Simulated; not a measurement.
# ZrGeSe (database structure): how the settings move a relaxation

Aim: see which settings change the result for ZrGeSe (database structure), by how much, and at what cost.

Method: reference: DFT PBE, plane waves, PAW, scalar-relativistic, no spin polarisation.

1 further run of the same task is left out (it didn't finish).

### 1 The structure to begin with

Symmetry: P4/nmm, No. 129, tetragonal system. The conventional cell has a = 3.678 Å, b = 3.678 Å, c = 8.213 Å, α = 90.00°, β = 90.00°, γ = 90.00°. Around Ge (site symmetry -4m2) lie 4 Ge at 2.60 Å and 4 Zr at 2.87 Å. Around Zr (site symmetry 4mm) lie 5 Se at 2.76 to 2.87 Å and 4 Ge at 2.87 Å. Se (site symmetry 4mm) is surrounded by 5 Zr at 2.76 to 2.87 Å.

Structure file:

```
Ge Zr Se
1.0
     3.67804    0.00000    0.00000
     0.00000    3.67804    0.00000
     0.00000    0.00000    8.21329
Ge Zr Se
2 2 2
Direct
  0.00000 0.00000 0.00000
  0.50000 0.50000 0.00000
  0.00000 0.50000 0.26800
  0.50000 0.00000 0.73200
  0.00000 0.50000 0.61800
  0.50000 0.00000 0.38200
```

### 2 Baseline

Input file input.yaml:

```yaml
crystal:
  lattice:
    - [3.678039, 0.0, 0.0]
    - [0.0, 3.678039, 0.0]
    - [0.0, 0.0, 8.21329]
  atoms:
    - { symbol: Ge, position: [0.0, 0.0, 0.0] }
    - { symbol: Ge, position: [0.5, 0.5, 0.0] }
    - { symbol: Zr, position: [0.0, 0.5, 0.268] }
    - { symbol: Zr, position: [0.5, 0.0, 0.732] }
    - { symbol: Se, position: [0.0, 0.5, 0.618] }
    - { symbol: Se, position: [0.5, 0.0, 0.382] }
  symmetry: { tolerance: 0.0003 }
kpoints:
  mp_grid: { grid: [5, 5, 3], shift: [0, 0, 0] }
magnetization:
  spin_polarized: false
scf:
  occupations: { method: fermi_dirac }
hamiltonian:
  pseudopotentials: { kind: paw }
  xc: pbe
basis:
  ecutwfc: 420
output:
  forces: true
  stress: true
  eigenvalues: true
relax:
  max_steps: 40
  cell: {}
```

Run with:

```
> dft run input.yaml --threads 1 --pin off --max-ram 2560MiB --backend cpu --events-out ev --progress --plain --runs-dir out
```

What it wrote, cut to the lines that bear on the results:

```text
Warning: RAYON_NUM_THREADS=1 ignored (pool sized by the plan → 1); use --threads N
[...]
Pseudopotentials: kind: paw
Pseudopotential: Ge, paw, valence charge 14, recommended cutoff 420 eV (normal), Ge.paw
Pseudopotential: Zr, paw, valence charge 12, recommended cutoff 420 eV (normal), Zr.paw
Pseudopotential: Se, paw, valence charge 16, recommended cutoff 420 eV (normal), Se.paw
Functional definition: PBE
[...]
Crystal: 6 atoms, lattice volume = 111.109 Å³
Basis set: ecut = 420 eV, 2147 PW (Γ), exchange–correlation on 50×50×120 points (8 copies of the dense FFT grid, shifted against one another)
Bands: 51, of which v1, the nominal top of the filled ones, is band 42 counted from 1 (41 counted from 0)
Symmetry: 16 space group operations
Space group: P4/nmm (ITA 129), of the structure as read, at distance tolerance 1.4e-3 Å
k-points: 12 of 75
[...]
SCF iter   1: F=—  HF=-27901.969384 eV  |F-HF|=—  |Δ(HF+E_count)|=         —  Δρ=4.47e-3  dr2=4.86e-2  ethr=1.77e-3  ⟨swp⟩=5.9  Hψ=2275  notcnv=0
[...]
relax step   1: F+E_penalty+E_count = -27901.96826295 eV  Δ(F+E_penalty+E_count) = +0.000e0 eV  max|allowed force component| = 3.972e-1 eV/Å  Δτ_max = 0.0000 Å  P = +5.833 GPa  Ω = 111.109 Å³  (9 SCF iters, dr2 threshold 1.00e-7 eV, accepted)
[...]
SCF converged after 7 iterations
Free energy (F): -27902.084445 eV
[...]
E sigma→0 (E₀):  -27902.049214 eV
Entropy (-TS):   -0.070462 eV (-11.744 meV/atom)
Fermi energy:    13.679624 eV
[...]
--- Forces (eV/Å), atoms counted from 1 ---
  atom   1  Ge     0.00000000     0.00000000    -0.00000000
  atom   2  Ge     0.00000000     0.00000000     0.00000000
  atom   3  Zr     0.00000000     0.00000000     0.00692205
  atom   4  Zr     0.00000000     0.00000000    -0.00692205
  atom   5  Se     0.00000000     0.00000000     0.00364238
  atom   6  Se     0.00000000     0.00000000    -0.00364238
[...]
--- Stress (GPa, compression-positive) ---
       -0.009941       0.000000       0.000000
        0.000000      -0.009941       0.000000
        0.000000       0.000000       0.020420
  P = ⅓ Tr σ = 0.0002 GPa (0.002 kbar)
--- Band table (eV; the first three rows and the last of 12) ---
[...]
--- Relaxed structure (6 steps of the walk, 6 accepted, 1 SCFs on fresh bases) ---
  F+E_penalty+E_count = -27902.08444471 eV   max|allowed force component| = 6.922e-3 eV/Å   (the final SCF, on the basis selected at the relaxed cell)
  cell:  # Å, volume = 116.9767 Å³
    - [3.730234554784816, -1.3997929926066225e-33, 0.0]
    - [-1.3997929926066225e-33, 3.730234554784816, 0.0]
    - [0.0, 0.0, 8.406730021382955]
  atoms:
    - { symbol: Ge, position: [-6.1717379947409855e-34, -1.5330482634970285e-34, 9.379578436350041e-35] }
    - { symbol: Ge, position: [0.5, 0.5, 0.0] }
    - { symbol: Zr, position: [-7.288541666347893e-35, 0.5, 0.26244585603469966] }
    - { symbol: Zr, position: [0.5, 4.960162827191854e-35, 0.7375541439653003] }
    - { symbol: Se, position: [7.166497797472657e-34, 0.5, 0.6207742906585274] }
    - { symbol: Se, position: [0.5, 3.978357401603363e-35, 0.3792257093414727] }
```

It took 40 s on 1 thread of Arm Neoverse V1, shared host; peak memory 0.42 GiB.

### 3 Changing settings: starting moments, spin_polarized true, eigensolver.kind davidson, basis.precision f64

Input file input.yaml:

```yaml
crystal:
  lattice:
    - [3.678039, 0.0, 0.0]
    - [0.0, 3.678039, 0.0]
    - [0.0, 0.0, 8.21329]
  atoms:
    - { symbol: Ge, position: [0.0, 0.0, 0.0], spin: 0.2 }
    - { symbol: Ge, position: [0.5, 0.5, 0.0], spin: 0.2 }
    - { symbol: Zr, position: [0.0, 0.5, 0.268], spin: 0.2 }
    - { symbol: Zr, position: [0.5, 0.0, 0.732], spin: 0.2 }
    - { symbol: Se, position: [0.0, 0.5, 0.618], spin: 0.2 }
    - { symbol: Se, position: [0.5, 0.0, 0.382], spin: 0.2 }
  symmetry: { tolerance: 0.0003 }
kpoints:
  mp_grid: { grid: [5, 5, 3], shift: [0, 0, 0] }
magnetization:
  spin_polarized: true
scf:
  occupations: { method: fermi_dirac }
  eigensolver: { kind: davidson }
hamiltonian:
  pseudopotentials: { kind: paw }
  xc: pbe
basis:
  ecutwfc: 420
  precision: f64
output:
  forces: true
  stress: true
  eigenvalues: true
relax:
  max_steps: 40
  cell: {}
```

Run with:

```
> dft run input.yaml --threads 1 --pin off --max-ram 2560MiB --backend cpu --events-out ev --progress --plain --runs-dir out
```

What it wrote, cut to the lines that bear on the results:

```text
Warning: RAYON_NUM_THREADS=1 ignored (pool sized by the plan → 1); use --threads N
[...]
[... 5 set-up lines as earlier in the session ...]
[...]
Crystal: 6 atoms, lattice volume = 111.109 Å³
Basis set: ecut = 420 eV, 2147 PW (Γ), exchange–correlation on 50×50×120 points (8 copies of the dense FFT grid, shifted against one another)
Bands: 52, of which v1, the nominal top of the filled ones, is band 42 counted from 1 (41 counted from 0)
[... 2 set-up lines as earlier in the session ...]
Magnetic group: BNS 129.411 (UNI 1071), of the structure as read, at distance tolerance 1.4e-3 Å
k-points: 12 of 75
[...]
Starting moments: Σ|m| = 1.2 μB on 6 of 6 sites
[...]
WARN: the starting moments were not kept: the SCF closed with an absolute magnetisation of 3.6e-7 μB, where they sum to 1.2 μB in size (6 sites). That is at most 0.1 of that sum. Measured as dr2_m measures the in/out step, that magnetisation stands 5.6e-15 eV from none, at or under the [...]
  atom   6  Se     0.00000000     0.00000000    -0.00389262
[...]
--- Stress (GPa, compression-positive) ---
       -0.010239       0.000000       0.000000
        0.000000      -0.010239       0.000000
        0.000000       0.000000       0.020613
  P = ⅓ Tr σ = 0.0000 GPa (0.000 kbar)
--- Band table (eV; the first three rows and the last of 24) ---
[...]
--- Relaxed structure (6 steps of the walk, 6 accepted, 1 SCFs on fresh bases) ---
  F+E_penalty+E_count = -27902.08444273 eV   max|allowed force component| = 6.628e-3 eV/Å   (the final SCF, on the basis selected at the relaxed cell)
  cell:  # Å, volume = 116.9761 Å³
    - [3.7302541400135723, -5.525498655026142e-35, 0.0]
    - [-5.525498655026142e-35, 3.7302541400135723, 0.0]
    - [0.0, 0.0, 8.40660027330217]
  atoms:
    - { symbol: Ge, position: [-5.850946708116413e-34, 3.217117292110621e-34, 2.816124396722553e-19] }
    - { symbol: Ge, position: [0.5, 0.5, 2.8161243967225547e-19] }
    - { symbol: Zr, position: [-2.1170179489251836e-35, 0.5, 0.2624523754531719] }
    - { symbol: Zr, position: [0.5, 7.73853581974262e-36, 0.7375476245468281] }
    - { symbol: Se, position: [8.45477651389589e-34, 0.5, 0.620767880448506] }
    - { symbol: Se, position: [0.5, -2.0191783110279967e-34, 0.37923211955149405] }
```

Wall time 1.8 min (1 thread of Arm Neoverse V1, shared host); peak memory 0.48 GiB.

With the changed spin polarisation, solver and arithmetic precision the energy stays within 0.5 meV/atom: no moment survives, so both runs end on the same non-magnetic state.

### 4 Changed: mp_grid.grid [2, 2, 2], xc lda

input.yaml: that of step 2 with these lines changed.

```diff
@@ -14,3 +14,3 @@
 kpoints:
-  mp_grid: { grid: [5, 5, 3], shift: [0, 0, 0] }
+  mp_grid: { grid: [2, 2, 2], shift: [0, 0, 0] }
 magnetization:
@@ -21,3 +21,3 @@
   pseudopotentials: { kind: paw }
-  xc: pbe
+  xc: lda
 basis:
@@ -28,2 +28,6 @@
   eigenvalues: true
+  write_density: true
+  write_potential: true
+  elf: true
+  volumetric_format: npy
 relax:
```

Run with:

```
> dft run input.yaml --threads 1 --pin off --max-ram 2560MiB --backend cpu --events-out ev --progress --plain --runs-dir out
```

What it wrote, cut to the lines that bear on the results:

```text
Warning: RAYON_NUM_THREADS=1 ignored (pool sized by the plan → 1); use --threads N
[...]
[... 4 set-up lines as earlier in the session ...]
Functional definition: SPW92
[...]
Crystal: 6 atoms, lattice volume = 111.109 Å³
Basis set: ecut = 420 eV, 2147 PW (Γ)
Bands: 51, of which v1, the nominal top of the filled ones, is band 42 counted from 1 (41 counted from 0)
[... 2 set-up lines as earlier in the session ...]
k-points: 6 of 8
[...]
SCF iter   1: F=—  HF=-27358.265417 eV  |F-HF|=—  |Δ(HF+E_count)|=         —  Δρ=1.11e-2  dr2=2.45e-1  ethr=1.77e-3  ⟨swp⟩=6.2  Hψ=1122  notcnv=0
[...]
  P = ⅓ Tr σ = 0.0001 GPa (0.001 kbar)
--- Band table (eV; the first three rows and the last of 6) ---
[...]
--- Relaxed structure (5 steps of the walk, 4 accepted, 1 SCFs on fresh bases) ---
  F+E_penalty+E_count = -27358.25822371 eV   max|allowed force component| = 3.137e-3 eV/Å   (the final SCF, on the basis selected at the relaxed cell)
  cell:  # Å, volume = 111.4444 Å³
    - [3.7113824834853233, 2.900886793888724e-34, 0.0]
    - [3.453436659391338e-34, 3.7113824834853233, 0.0]
    - [0.0, 0.0, 8.090714415179901]
  atoms:
    - { symbol: Ge, position: [1.5272528842487638e-34, 4.363579669282181e-36, 0.0] }
    - { symbol: Ge, position: [0.5000000000000001, 0.5000000000000001, -4.6897892181750207e-35] }
    - { symbol: Zr, position: [-1.0908949173205455e-34, 0.5000000000000001, 0.26761088005032224] }
    - { symbol: Zr, position: [0.5000000000000001, 1.7454318677128736e-35, 0.7323891199496777] }
    - { symbol: Se, position: [-3.054505768497528e-35, 0.5000000000000001, 0.6237754963722569] }
    - { symbol: Se, position: [0.5000000000000001, 1.7454318677128736e-35, 0.376224503627743] }
```

Run time: 17 s. Hardware: 1 thread of Arm Neoverse V1, shared host; peak memory 0.39 GiB.

Total energies don't compare across a change of functional; the final volume goes from 116.98 to 111.44 Å³. The k-point mesh changed too.

### 5 Variant: mp_grid.shift [0.5, 0.5, 0.5]

input.yaml: that of step 2 with these lines changed.

```diff
@@ -14,3 +14,3 @@
 kpoints:
-  mp_grid: { grid: [5, 5, 3], shift: [0, 0, 0] }
+  mp_grid: { grid: [5, 5, 3], shift: [0.5, 0.5, 0.5] }
 magnetization:
@@ -28,2 +28,6 @@
   eigenvalues: true
+  write_density: true
+  write_potential: true
+  elf: true
+  volumetric_format: npy
 relax:
```

Run with:

```
> dft run input.yaml --threads 1 --pin off --max-ram 2560MiB --backend cpu --events-out ev --progress --plain --runs-dir out
```

What it wrote, cut to the lines that bear on the results:

```text
Warning: RAYON_NUM_THREADS=1 ignored (pool sized by the plan → 1); use --threads N
[...]
[... 5 set-up lines as earlier in the session ...]
[...]
Crystal: 6 atoms, lattice volume = 111.109 Å³
Basis set: ecut = 420 eV, 2147 PW (Γ), exchange–correlation on 50×50×120 points (8 copies of the dense FFT grid, shifted against one another)
Bands: 51, of which v1, the nominal top of the filled ones, is band 42 counted from 1 (41 counted from 0)
[... 2 set-up lines as earlier in the session ...]
k-points: 12 of 75
[...]
        0.000000       0.012912       0.000000
        0.000000       0.000000       0.013095
  P = ⅓ Tr σ = 0.0130 GPa (0.130 kbar)
--- Band table (eV; the first three rows and the last of 12) ---
[...]
--- Relaxed structure (6 steps of the walk, 5 accepted, 1 SCFs on fresh bases) ---
  F+E_penalty+E_count = -27902.08869407 eV   max|allowed force component| = 3.502e-3 eV/Å   (the final SCF, on the basis selected at the relaxed cell)
  cell:  # Å, volume = 116.8310 Å³
    - [3.714525824314993, 1.1050997310052283e-33, 0.0]
    - [1.1050997310052283e-33, 3.714525824314993, 0.0]
    - [0.0, 0.0, 8.46742454474929]
  atoms:
    - { symbol: Ge, position: [-3.582055732420509e-34, 2.0028148872681885e-35, -1.0560466487709592e-19] }
    - { symbol: Ge, position: [0.5, 0.5, -1.0560466487709619e-19] }
    - { symbol: Zr, position: [4.6789164813201526e-35, 0.5, 0.26030514064763505] }
    - { symbol: Zr, position: [0.5, 1.9925877474183082e-35, 0.739694859352365] }
    - { symbol: Se, position: [3.6413731435498143e-34, 0.5, 0.6222557411111223] }
    - { symbol: Se, position: [0.5, 2.311163153742074e-34, 0.37774425888887775] }
```

Run time: 44 s. Hardware: 1 thread of Arm Neoverse V1, shared host; peak memory 0.43 GiB.

Changing the k-point mesh moves the energy by -0.7 meV/atom, and a gap of 0.28 eV opens on the mesh and the final volume goes from 116.98 to 116.83 Å³. Sampling errors of the energy have no fixed sign. A gap read on a mesh depends on which points the mesh holds, and a coarse mesh shifts the density too.

### 6 Side by side

```tsv
run	ending	energy change	pressure (GPa)	gap (eV)	force (eV/Å)	cycles	time
reference	converged	0	0.0	0.00	0.01	53	40 s
1: starting moments, spin_polarized true, eigensolver.kind davidson, basis.precision f64	converged	0.0 meV/atom	0.0	0.00	0.01	65	1.8 min
2: mp_grid.grid [2, 2, 2], xc lda	converged	not comparable	0.0	0.00	0.00	45	17 s
3: mp_grid.shift [0.5, 0.5, 0.5]	converged	-0.7 meV/atom	0.0	0.28	0.00	52	44 s
```

Times don't compare one to one where runs were asked for different outputs or read a saved state (see the inputs); cycles may leave out searches for a lower state.

What this shows: Of the converged runs whose energies compare with the reference's, «mp_grid.shift [0.5, 0.5, 0.5]» moves the energy most (-0.7 meV/atom) and «starting moments, spin_polarized true, eigensolver.kind davidson, basis.precision f64» least (0.0 meV/atom).
